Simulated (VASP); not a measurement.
Set up this calculation in VASP 6.6.1, as the native input.

```yaml
Task: single point
Functional: LDA
Potentials_or_basis: VASP PAW LDA potentials, release 64 (Cr_pv, Te)
Cutoff: 520 eV
k_mesh: 6 × 6 × 3
Occupations: gaussian, width 0.05 eV
Spin: collinear spin, typed start
Starting_moments: "[4.0, -4.0, 0.0, 0.0] μB"
Hubbard_terms: Cr d U = 7.0 eV, J = 0.7 eV
Dipole_correction: no
LDAUTYPE: 1
Hund's_J: 0.7
Further_INCAR_settings: ALGO = Normal; EDIFF = 1e-07; NBANDS = 30
```

The structure of CrTe lies in POSCAR:

```
CrTe
1.0
    3.9810005400      0.0000000000      0.0000000000
   -1.9905002700      3.4476476000      0.0000000000
    0.0000000000      0.0000000000      6.2109989000
Cr Te
2 2
Direct
    0.0000000000      0.0000000000      0.0000000000
    0.0000000000      0.0000000000      0.5000000000
    0.3333333333      0.6666666667      0.2500000000
    0.6666666667      0.3333333333      0.7500000000
```

The input as run:

INCAR

```
SYSTEM = CrTe
PREC = Accurate ; ENCUT = 520
EDIFF = 1E-7 ; ISMEAR = 0
SIGMA = 0.05 ; LREAL = .FALSE.
LASPH = .TRUE. ; NELM = 150
ALGO = Normal ; ISIF = 2
LWAVE = .FALSE. ; LCHARG = .FALSE.
ISPIN = 2 ; MAGMOM = 4 -4 0 0
LORBIT = 11 ; LMAXMIX = 4
LDAU = .TRUE. ; LDAUTYPE = 1
LDAUL = 2 -1 ; LDAUU = 7 0
LDAUJ = 0.7 0 ; LDAUPRINT = 1
NBANDS = 30
```

KPOINTS

```
regular mesh
0
G
  6 6 3
  0 0 0
```

Potentials or basis: VASP PAW LDA potentials, release 64 (Cr_pv, Te).

Run with:

```bash
$ cat potpaw_LDA.64/Cr_pv/POTCAR potpaw_LDA.64/Te/POTCAR > POTCAR
$ mpirun -np 1 vasp_std > vasp.out
```

Results of the run:

```
Pressure                                              : 7.1 GPa
Band gap on the k mesh                                : none (metal or under the smearing width)
Net moment                                            : 0.00 μB per cell
Site moments                                          : Cr +4.02, -4.02; Te +0.00 μB
Valence electrons inside the program's atomic spheres : Cr 10.72; Te 3.51
```

Caveat: the U is typed as a test and isn't derived for this compound.

Run time: 47 s on 1 thread of AMD EPYC 9R45 (Zen 5), with other jobs on the host, peak memory 0.19 GiB.
